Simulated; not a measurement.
# MoIr: properties of a relaxed candidate, part 3 of 4

The task, for MoIr: measure the bulk modulus from energies at several volumes.

DFT PBE, scalar-relativistic, plane waves, PAW. Earlier steps stand in the parts before.

## Step 7: Point at V/V0 = 0.94

File input.yaml:

```yaml
crystal:
  lattice:
    - [4.3679849641, 0.0, 0.0]
    - [0.0, 2.7166228788, 0.0]
    - [0.0, 0.0, 4.7409605961]
  atoms:
    - { symbol: Mo, position: [0.25, 0.0, 0.1703687839] }
    - { symbol: Mo, position: [0.75, 0.0, 0.8296312161] }
    - { symbol: Ir, position: [0.25, 0.5, 0.6748755685] }
    - { symbol: Ir, position: [0.75, 0.5, 0.3251244315] }
basis:
  ecutwfc: 420
kpoints:
  mp_grid: { grid: [10, 16, 10] }
hamiltonian:
  xc: pbe
scf:
  occupations: { method: gaussian, width: 0.1 }
output:
  forces: true
  stress: true
  eigenvalues: true
relax:
  adjacent_minimum: "off"
  f_tol: 0.01
  max_steps: 30
  cell: { stress_tol: 0.1, fix: [volume] }
```

Started as:

```console
$ dft run input.yaml --threads 1 --pin off --max-ram 2560MiB --backend cpu --events-out ev --progress --plain --runs-dir out
```

Log:

```text
Warning: RAYON_NUM_THREADS=1 ignored (pool sized by the plan → 1); use --threads N
Engine: dft, x86_64-unknown-linux-gnu
Pseudopotentials: kind: paw
Pseudopotential: Mo, paw, valence charge 14, recommended cutoff 420 eV (normal), Mo.paw
Pseudopotential: Ir, paw, valence charge 17, recommended cutoff 420 eV (normal), Ir.paw
Functional definition: PBE
  parameter kappa = 0.804
  parameter beta = 0.06672455060314922
  exchange = pbe_x(kappa = kappa, mu = beta*pi^2/3)
  correlation = pbe_c(beta = beta)
Crystal: 4 atoms, lattice volume = 56.257 Å³
Basis set: ecut = 420 eV, 1113 PW (Γ), exchange–correlation on 60×40×64 points (8 copies of the dense FFT grid, shifted against one another)
Bands: 38, of which v1, the nominal top of the filled ones, is band 31 counted from 1 (30 counted from 0)
Symmetry: 8 space group operations
Space group: Pmma (ITA 51), of the structure as read, at distance tolerance 3.8e-5 Å
k-points: 324 of 1600
Non-local potential: Mo, projectors of the file, l = 0: 3, l = 1: 2, l = 2: 2, l = 3: 1
Non-local potential: Ir, projectors of the file, l = 0: 3, l = 1: 2, l = 2: 2, l = 3: 1
PAW form: soft (Blöchl's): semilocal exchange-correlation on the pseudo side does not see the compensation charge
PAW one-centre angular grid: Mo, 590 points (default); XC on 64 Gauss nodes
PAW one-centre angular grid: Ir, 590 points (default); XC on 64 Gauss nodes
Initial density: superposition of atomic densities (neutral atoms: chi_scale 0, normalization atom), corrected by the library's trained network
Initial wavefunctions: pseudopotential atomic-orbital guess
Functional: x = pbe(κ = 0.804, μ = 0.2195149727645171), c = pbe(β = 0.06672455060314922)
SCF iter   1: F=—  HF=-33783.772556 eV  |F-HF|=—  |Δ(HF+E_count)|=         —  Δρ=9.31e-3  dr2=4.36e-2  ethr=1.77e-3  ⟨swp⟩=5.3  Hψ=42087  notcnv=0
preconditioner: auto → Kerker (q_TF=auto, 2.773 Å⁻¹)  [metal: Δε(μ)=0.001 eV  Ē_g=5.877 eV  σ=0.100 eV  W_gap=0.01  n_scr=20 (ndim 8)  ℏωp=27.1 eV  f_vac=0.000  D(μ)=2.28/eV (n_scr^D=16)]
SCF iter   2: F=—  HF=-33783.774534 eV  |F-HF|=—  |Δ(HF+E_count)|=   1.98e-3  Δρ=5.31e-3  dr2=1.44e-2  ethr=7.04e-5  ⟨swp⟩=1.1  Hψ=14940  notcnv=0
SCF iter   3: F=—  HF=-33783.774806 eV  |F-HF|=—  |Δ(HF+E_count)|=   2.71e-4  Δρ=4.82e-4  dr2=1.08e-4  ethr=2.33e-5  ⟨swp⟩=2.2  Hψ=14733  notcnv=0
SCF iter   4: F=—  HF=-33783.774788 eV  |F-HF|=—  |Δ(HF+E_count)|=   1.80e-5  Δρ=9.44e-5  dr2=7.07e-6  ethr=1.74e-7  ⟨swp⟩=2.0  Hψ=16794  notcnv=0
SCF iter   5: F=—  HF=-33783.774762 eV  |F-HF|=—  |Δ(HF+E_count)|=   2.56e-5  Δρ=2.90e-5  dr2=4.54e-7  ethr=1.14e-8  ⟨swp⟩=2.2  Hψ=15839  notcnv=0
SCF iter   6: F=-33783.774762 eV  HF=-33783.774762 eV  |F-HF|=7.04e-9  |Δ(HF+E_count)|=   1.80e-8  Δρ=5.00e-6  dr2=1.64e-8  ethr=1.61e-10  ⟨swp⟩=7.4  Hψ=44307  notcnv=0
SCF 1 converged in 6 iterations: F = -33783.774762 eV  dr2 = 1.64e-8
relax step   1: F+E_penalty+E_count = -33783.77476193 eV  Δ(F+E_penalty+E_count) = +0.000e0 eV  max|allowed force component| = 5.321e-2 eV/Å  Δτ_max = 0.0000 Å  P = +22.156 GPa  Ω = 56.257 Å³  fix = [volume]  reactions: volume +22.156 GPa  (6 SCF iters, dr2 threshold 1.00e-7 eV, accepted)
Initial density: handed on by an earlier stage of this run
Initial wavefunctions: those handed on with the density
iter 1 solved again at ethr=5.19e-7 eV; its pass at ethr=3.10e-3 eV (dr2=3.22e-4 eV) is discarded
SCF iter   1: F=—  HF=-33783.774668 eV  |F-HF|=—  |Δ(HF+E_count)|=         —  Δρ=7.54e-4  dr2=3.53e-4  ethr=5.19e-7  ⟨swp⟩=2.7  Hψ=49263  notcnv=0
preconditioner: auto → Kerker (q_TF=auto, 2.773 Å⁻¹)  [metal: Δε(μ)=0.006 eV  Ē_g=5.902 eV  σ=0.100 eV  W_gap=0.03  n_scr=20 (ndim 8)  ℏωp=27.1 eV  f_vac=0.000  D(μ)=2.27/eV (n_scr^D=16)]
SCF iter   2: F=—  HF=-33783.774624 eV  |F-HF|=—  |Δ(HF+E_count)|=   4.40e-5  Δρ=4.54e-4  dr2=1.44e-4  ethr=5.19e-7  ⟨swp⟩=1.0  Hψ=12312  notcnv=0
SCF iter   3: F=—  HF=-33783.774567 eV  |F-HF|=—  |Δ(HF+E_count)|=   5.71e-5  Δρ=5.55e-5  dr2=3.19e-6  ethr=2.32e-7  ⟨swp⟩=2.0  Hψ=16885  notcnv=0
iter 4 did not close the SCF: its close was put off for the readings that it lacked (scf_convergence_deferred on its scf_iter line)
SCF iter   4: F=-33783.774566 eV  HF=-33783.774566 eV  |F-HF|=3.77e-9  |Δ(HF+E_count)|=   8.17e-7  Δρ=1.62e-5  dr2=6.90e-8  ethr=5.14e-9  ⟨swp⟩=2.0  Hψ=17112  notcnv=0
iter 5 did not close the SCF: its close was put off for the readings that it lacked (scf_convergence_deferred on its scf_iter line)
SCF iter   5: F=-33783.774566 eV  HF=-33783.774566 eV  |F-HF|=7.40e-9  |Δ(HF+E_count)|=  4.00e-10  Δρ=3.39e-6  dr2=1.17e-8  ethr=1.11e-10  ⟨swp⟩=2.2  Hψ=19176  notcnv=0
SCF iter   6: F=-33783.774566 eV  HF=-33783.774566 eV  |F-HF|=1.67e-10  |Δ(HF+E_count)|=   2.32e-9  Δρ=6.68e-7  dr2=3.18e-10  ethr=1.88e-11  ⟨swp⟩=1.2  Hψ=31325  notcnv=0
SCF 2 converged in 6 iterations: F = -33783.774566 eV  dr2 = 3.18e-10
relax step   2: F+E_penalty+E_count = -33783.77456642 eV  Δ(F+E_penalty+E_count) = +1.955e-4 eV  max|allowed force component| = 7.184e-2 eV/Å  Δτ_max = 0.0060 Å  P = +22.073 GPa  Ω = 56.257 Å³  energy of the carried Pulay correction = -1.279e-17 eV  fix = [volume]  (6 SCF iters, dr2 threshold 2.73e-7 eV, rejected (line search))
iter 1 solved again at ethr=1.62e-7 eV; its pass at ethr=3.10e-3 eV (dr2=1.01e-4 eV) is discarded
SCF iter   1: F=—  HF=-33783.775019 eV  |F-HF|=—  |Δ(HF+E_count)|=         —  Δρ=4.56e-4  dr2=1.11e-4  ethr=1.62e-7  ⟨swp⟩=2.2  Hψ=47175  notcnv=0
preconditioner: auto → Kerker (q_TF=auto, 2.773 Å⁻¹)  [metal: Δε(μ)=0.004 eV  Ē_g=5.903 eV  σ=0.100 eV  W_gap=0.02  n_scr=20 (ndim 8)  ℏωp=27.1 eV  f_vac=0.000  D(μ)=2.27/eV (n_scr^D=16)]
SCF iter   2: F=—  HF=-33783.775006 eV  |F-HF|=—  |Δ(HF+E_count)|=   1.34e-5  Δρ=2.74e-4  dr2=4.45e-5  ethr=1.62e-7  ⟨swp⟩=1.0  Hψ=12312  notcnv=0
SCF iter   3: F=—  HF=-33783.774970 eV  |F-HF|=—  |Δ(HF+E_count)|=   3.59e-5  Δρ=3.25e-5  dr2=1.21e-6  ethr=7.17e-8  ⟨swp⟩=2.0  Hψ=16835  notcnv=0
SCF iter   4: F=—  HF=-33783.774971 eV  |F-HF|=—  |Δ(HF+E_count)|=   1.08e-6  Δρ=1.02e-5  dr2=3.07e-8  ethr=1.95e-9  ⟨swp⟩=2.0  Hψ=17055  notcnv=0
SCF iter   5: F=—  HF=-33783.774971 eV  |F-HF|=—  |Δ(HF+E_count)|=  5.53e-10  Δρ=2.15e-6  dr2=5.36e-9  ethr=4.95e-11  ⟨swp⟩=2.1  Hψ=19417  notcnv=0
SCF iter   6: F=—  HF=-33783.774971 eV  |F-HF|=—  |Δ(HF+E_count)|=   1.13e-9  Δρ=4.88e-7  dr2=1.74e-10  ethr=8.65e-12  ⟨swp⟩=2.0  Hψ=17143  notcnv=0
SCF iter   7: F=-33783.774971 eV  HF=-33783.774971 eV  |F-HF|=2.18e-11  |Δ(HF+E_count)|=  7.28e-12  Δρ=8.75e-8  dr2=3.50e-12  ethr=1.00e-12  ⟨swp⟩=4.0  Hψ=38553  notcnv=0
SCF 3 converged in 7 iterations: F = -33783.774971 eV  dr2 = 3.50e-12
relax step   3: F+E_penalty+E_count = -33783.77497083 eV  Δ(F+E_penalty+E_count) = -2.089e-4 eV  max|allowed force component| = 2.012e-3 eV/Å  Δτ_max = 0.0024 Å  P = +22.118 GPa  Ω = 56.257 Å³  energy of the carried Pulay correction = +6.824e-16 eV  fix = [volume]  reactions: volume +22.118 GPa  (7 SCF iters, accepted)
Initial wavefunctions: pseudopotential atomic-orbital guess (no wavefunctions were taken with the density)
iter 1 solved again at ethr=5.26e-8 eV; its pass at ethr=3.10e-3 eV (dr2=3.26e-5 eV) is discarded
SCF iter   1: F=—  HF=-33783.774996 eV  |F-HF|=—  |Δ(HF+E_count)|=         —  Δρ=2.95e-6  dr2=7.14e-10  ethr=5.26e-8  ⟨swp⟩=3.2  Hψ=70922  notcnv=0
eigensolver tolerance schedule: the retry pair's looser diagonalisation over-reported the residual by 45702.25 of it (diagonalisation noise at 3.47 of the residual, at the tolerance the schedule requests for it); recorded, not acted on — ethr = c·dr2/N_el stays at c = 1.0e-1
SCF iter   2: F=—  HF=-33783.774969 eV  |F-HF|=—  |Δ(HF+E_count)|=   2.62e-5  Δρ=1.53e-6  dr2=1.82e-10  ethr=1.15e-12  ⟨swp⟩=3.5  Hψ=31526  notcnv=0
iter 3 did not close the SCF: its close was put off for the readings that it lacked (scf_convergence_deferred on its scf_iter line)
SCF iter   3: F=-33783.774969 eV  HF=-33783.774969 eV  |F-HF|=8.00e-11  |Δ(HF+E_count)|=  3.27e-10  Δρ=6.11e-7  dr2=2.72e-11  ethr=1.00e-12  ⟨swp⟩=1.0  Hψ=12312  notcnv=0
iter 4 did not close the SCF: its close was put off for the readings that it lacked (scf_convergence_deferred on its scf_iter line)
SCF iter   4: F=-33783.774969 eV  HF=-33783.774969 eV  |F-HF|=7.28e-12  |Δ(HF+E_count)|=  9.46e-11  Δρ=4.88e-8  dr2=4.73e-13  ethr=1.00e-12  ⟨swp⟩=1.0  Hψ=12312  notcnv=0
iter 5 did not close the SCF: its close was put off for the readings that it lacked (scf_convergence_deferred on its scf_iter line)
SCF iter   5: F=-33783.774969 eV  HF=-33783.774969 eV  |F-HF|=7.28e-12  |Δ(HF+E_count)|=  1.46e-11  Δρ=6.20e-9  dr2=1.79e-14  ethr=1.00e-12  ⟨swp⟩=1.0  Hψ=12312  notcnv=0
iter 6 did not close the SCF: its close was put off for the readings that it lacked (scf_convergence_deferred on its scf_iter line)
SCF iter   6: F=-33783.774969 eV  HF=-33783.774969 eV  |F-HF|=2.18e-11  |Δ(HF+E_count)|=  2.18e-11  Δρ=2.18e-9  dr2=1.60e-15  ethr=1.00e-12  ⟨swp⟩=1.0  Hψ=12312  notcnv=0
SCF iter   7: F=-33783.774969 eV  HF=-33783.774969 eV  |F-HF|=7.28e-12  |Δ(HF+E_count)|=  1.46e-11  Δρ=9.03e-10  dr2=2.20e-16  ethr=1.00e-12  ⟨swp⟩=1.0  Hψ=25920  notcnv=0
SCF 4 converged in 7 iterations: F = -33783.774969 eV  dr2 = 2.20e-16
relax step   4: F+E_penalty+E_count = -33783.77496946 eV  Δ(F+E_penalty+E_count) = +1.370e-6 eV  max|allowed force component| = 2.014e-3 eV/Å  Δτ_max = 0.0000 Å  P = +22.118 GPa  Ω = 56.257 Å³  fix = [volume]  reactions: volume +22.118 GPa  stress off target by 8.57e-3 GPa on what of the cell is left free  SCF on the basis re-selected at this cell (its energy is not comparable with the rows above)  (7 SCF iters)
basis re-selected at this cell: Δ(F+E_penalty+E_count) = +1.370e-6 eV, ΔP = +0.000 GPa vs the last step (what re-selecting the basis moved, of the pressure what is left beyond the Pulay correction that the steps carried, after the strain that the cell walked since its last selection, with what the two solves' SCF thresholds leave and, on support functions, any second-order correction that the steps lacked; it is no measure of the basis error at this ecutwfc). This SCF's stress stands 8.57e-3 GPa from its target on what of the cell is left free (relax.cell.stress_tol is 1.00e-1 GPa) and its largest allowed force component is 2.01e-3 eV/Å (relax.f_tol is 1.00e-2 eV/Å): within both
SCF converged after 7 iterations
Free energy (F): -33783.774969 eV
Harris-Foulkes:  -33783.774969 eV  (|F-HF|=7.28e-12)
Internal energy: -33783.763622 eV  (E = F + TS)
E sigma→0 (E₀):  -33783.769296 eV
Entropy (-TS):   -0.011347 eV (-2.837 meV/atom)
Fermi energy:    24.505524 eV
--- Per-component energies (eV) ---
  E_band       = -204.922307
  E_kinetic    = 2138.113790
  E_local      = -3598.660391  (includes V_loc(G=0)·N_el)
  E_nonlocal   = 430.958166
  E_hartree    = 1320.969818
  E_xc         = -907.668476
  E_vxc        = -1064.675886  (∫ρ·V_xc dr)
  E_paw        = -24849.973733  (= ΣΔE_a)
  E_vpaw       = -752.597825  (= ΣTr[D̂ρ^β])
  E_aug_tail   = 0.000204  (compensation charges beyond the density's cutoff)
  E_ewald      = -8317.502999
  E_smearing   = -0.011347  (= −TS)
  E_closure    = 0.000000  (closes the sum)
  Σ components = -33783.774969   (vs F -33783.774969, Δ=0.00e0)
--- Forces (eV/Å), atoms counted from 1 ---
  atom   1  Mo     0.00000000     0.00000000     0.00201368
  atom   2  Mo     0.00000000     0.00000000    -0.00201368
  atom   3  Ir     0.00000000     0.00000000    -0.00100643
  atom   4  Ir     0.00000000     0.00000000     0.00100643
  max |Σ_I F_I| component: 0.00e0 eV/Å
--- Stress (GPa, compression-positive) ---
       22.116370       0.000000       0.000000
        0.000000      22.111843       0.000000
        0.000000       0.000000      22.126967
  P = ⅓ Tr σ = 22.1184 GPa (221.184 kbar)
--- Band table (eV; the first three rows and the last of 324) ---
  k-point 0: bands = ["-67.7706", "-67.7507", "-36.3654", "-36.2414", "-24.8057", "-24.7295", "-24.6075", "-24.5665", "-24.4846", "-24.4495", "-10.7155", "-10.6007", "-10.3029", "-10.0993", "-9.9251", "-9.8349", "15.2998", "17.5404", "18.0172", "18.6078", "18.6938", "21.6387", "21.8442", "21.9950", "22.0822", "22.6335", "22.8081", "23.0462", "23.2707", "23.3491", "23.6025", "24.1811", "25.5333", "26.8693", "27.3639", "27.6385", "28.0816", "28.3009"]
  k-point 1: bands = ["-67.7706", "-67.7507", "-36.3656", "-36.2416", "-24.8053", "-24.7283", "-24.6067", "-24.5670", "-24.4844", "-24.4496", "-10.7155", "-10.6022", "-10.3083", "-10.0996", "-9.9256", "-9.8349", "15.3961", "17.6011", "18.0628", "18.6815", "18.7116", "21.6498", "21.6676", "22.0695", "22.1944", "22.6122", "22.8717", "22.9649", "23.2053", "23.2231", "23.5899", "24.0905", "25.0046", "27.3779", "27.4788", "27.5572", "27.9041", "28.3069"]
  k-point 2: bands = ["-67.7705", "-67.7507", "-36.3660", "-36.2420", "-24.8041", "-24.7251", "-24.6046", "-24.5682", "-24.4841", "-24.4499", "-10.7153", "-10.6062", "-10.3225", "-10.1003", "-9.9269", "-9.8349", "15.6731", "17.7481", "18.1967", "18.7631", "18.8986", "21.2873", "21.7515", "22.2848", "22.3019", "22.4799", "22.6631", "23.0156", "23.0513", "23.0911", "23.4909", "23.7798", "24.4378", "27.0442", "27.4130", "27.4563", "27.5937", "28.3230"]
  k-point 323: bands = ["-67.7385", "-67.7385", "-36.1827", "-36.1827", "-24.8910", "-24.8910", "-24.7375", "-24.7375", "-24.5249", "-24.5249", "-10.8601", "-10.8601", "-10.5809", "-10.5809", "-10.0623", "-10.0623", "17.8423", "17.8423", "18.0984", "18.0984", "19.7554", "19.7554", "19.8415", "19.8415", "23.3429", "23.3429", "24.7701", "24.7701", "25.1084", "25.1084", "25.8208", "25.8208", "26.7234", "26.7234", "28.1106", "28.1106", "28.7032", "28.7032"]
--- Relaxed structure (3 steps of the walk, 2 accepted, 1 SCFs on fresh bases) ---
  F+E_penalty+E_count = -33783.77496946 eV   max|allowed force component| = 2.014e-3 eV/Å   (the final SCF, on the basis selected at the relaxed cell)
  cell:  # Å, volume = 56.2570 Å³
    - [4.37085160813602, 0.0, 0.0]
    - [0.0, 2.716490031123038, 0.0]
    - [0.0, 0.0, 4.7380829149631225]
  atoms:
    - { symbol: Mo, position: [0.25, 0.0, 0.17020882635385762] }
    - { symbol: Mo, position: [0.7500000000000001, 0.0, 0.8297911736461424] }
    - { symbol: Ir, position: [0.25, 0.49999999999999994, 0.6743619056299363] }
    - { symbol: Ir, position: [0.7500000000000001, 0.49999999999999994, 0.3256380943700637] }
```

It took 4.2 min on 1 thread of Intel Xeon at 2.50GHz (Skylake/Cascade Lake), shared host; peak memory 0.76 GiB.

Relaxation path:

```
step  E - E(step 1) (eV/cell)  largest force component (eV/Å)  pressure (GPa)  volume (Å³)
   1                   0.0000                          0.0532           22.16        56.26
   2                   0.0002                          0.0718           22.07        56.26
   3                  -0.0002                          0.0020           22.12        56.26
   4                  -0.0002                          0.0020           22.12        56.26
```

Step 1 is the start. Step 4 repeats the geometry before it on a plane-wave basis chosen anew for that cell, so its energy need not be comparable with the rows above. Step 2 was tried and not accepted.

|  | before | after | change |
| --- | --- | --- | --- |
| a (Å) | 4.368 | 4.371 | +0.1 % |
| b (Å) | 2.717 | 2.716 | 0.0 % |
| c (Å) | 4.741 | 4.738 | -0.1 % |
| volume (Å³/atom) | 14.06 | 14.06 | 0.0 % |
| shortest distance (Å) | 2.675 | 2.676 | +0.1 % |
| space group (0.01 Å) | Pmma | Pmma | same |

Forces and stress were held to the start's 8 operations: a distortion of lower symmetry was not tested.

## Step 8: Changing settings: occupations.method fermi_dirac, ecutwfc left out

File input.yaml:

```yaml
crystal:
  lattice:
    - [4.3708516081, 0.0, 0.0]
    - [0.0, 2.7164900311, 0.0]
    - [0.0, 0.0, 4.738082915]
  atoms:
    - { symbol: Mo, position: [0.25, 0.0, 0.1702088264] }
    - { symbol: Mo, position: [0.75, 0.0, 0.8297911736] }
    - { symbol: Ir, position: [0.25, 0.5, 0.6743619056] }
    - { symbol: Ir, position: [0.75, 0.5, 0.3256380944] }
kpoints:
  mp_grid: { grid: [10, 16, 10] }
hamiltonian:
  xc: pbe
scf:
  occupations: { method: fermi_dirac, width: 0.1 }
output:
  forces: true
  eigenvalues: true
  stress: true
```

Started as:

```console
$ dft run input.yaml --threads 1 --pin off --max-ram 2560MiB --backend cpu --events-out ev --progress --plain --runs-dir out
```

Log, cut to the lines that bear on the results:

```text
Warning: RAYON_NUM_THREADS=1 ignored (pool sized by the plan → 1); use --threads N
[...]
[... 4 set-up lines as earlier in the session ...]
[...]
Crystal: 4 atoms, lattice volume = 56.257 Å³
[...]
--- Forces (eV/Å), atoms counted from 1 ---
  atom   1  Mo     0.00000000     0.00000000     0.01300214
  atom   2  Mo     0.00000000     0.00000000    -0.01300214
  atom   3  Ir     0.00000000     0.00000000    -0.01814625
  atom   4  Ir     0.00000000     0.00000000     0.01814625
[...]
--- Stress (GPa, compression-positive) ---
       22.088902       0.000000       0.000000
        0.000000      22.258454       0.000000
        0.000000       0.000000      22.429365
  P = ⅓ Tr σ = 22.2589 GPa (222.589 kbar)
--- Band table (eV; the first three rows and the last of 324) ---
[...]
```

It took 46 s on 1 thread of Intel Xeon at 2.50GHz (Skylake/Cascade Lake), shared host; peak memory 0.72 GiB.

```tsv
run	ending	energy change	pressure (GPa)	gap (eV)	force (eV/Å)	cycles	time
step 7	converged	0	22.1	0.00	0.00	-	4.2 min
variant	converged	+0.4 meV/atom (σ→0)	22.3	0.00	0.02	6	46 s
```

Changing the smearing leaves the energy as it was (+0.4 meV/atom).

(Continued in part 4 of 4.)
